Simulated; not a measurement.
A crystal relaxed with r2SCAN in a PAW code has space group Fm-3m (No. 225) and a = 9.020 Å.

| atom | site | x | y | z |
| --- | --- | --- | --- | --- |
| Xx | 4b | 0.5000 | 0.0000 | 0.0000 |
| Rb | 8c | 0.2500 | 0.7500 | 0.7500 |
| Sc | 4a | 0.0000 | 0.0000 | 0.0000 |
| F | 24e | 0.2229 | 0.0000 | 0.0000 |

The r2SCAN gap is direct at Γ: 7.44 eV. With HSE06 the gap is 8.68 eV and direct, at Γ. PBE gives a direct gap of 6.64 eV at Γ. Meshes: r2SCAN 6×6×6, HSE06 4×4×4, PBE 6×6×6. r2SCAN's ε∞ is 2.1 in all directions.

**Question.** Which element is Xx?
A. Cs
B. Na
C. Li
D. K

**Answer.** D. Xx is K: a 10-atom cell of KRb₂ScF₆ from a published structure. K is surrounded by 6 F at 2.50 Å; Rb is surrounded by 12 F at 3.20 Å; Sc is surrounded by 6 F at 2.01 Å; F is surrounded by 1 Sc at 2.01 Å and 1 K at 2.50 Å and 4 Rb at 3.20 Å.

No spin polarisation; the structure comes from an open crystallographic database, the properties from the calculation.

The meshes of the hybrids are coarse, so their gaps aren't converged to the digits shown.

Timing: 7 timed runs behind this (inputs of 10 atoms) took 6.3 s to 1.8 min of wall time each (median 15 s), on 2 threads of AMD EPYC 7R13 (Zen 3), plus one NVIDIA H100 GPU for 2 of the runs. The hosts were shared, so the times are rough. The program was a development build.
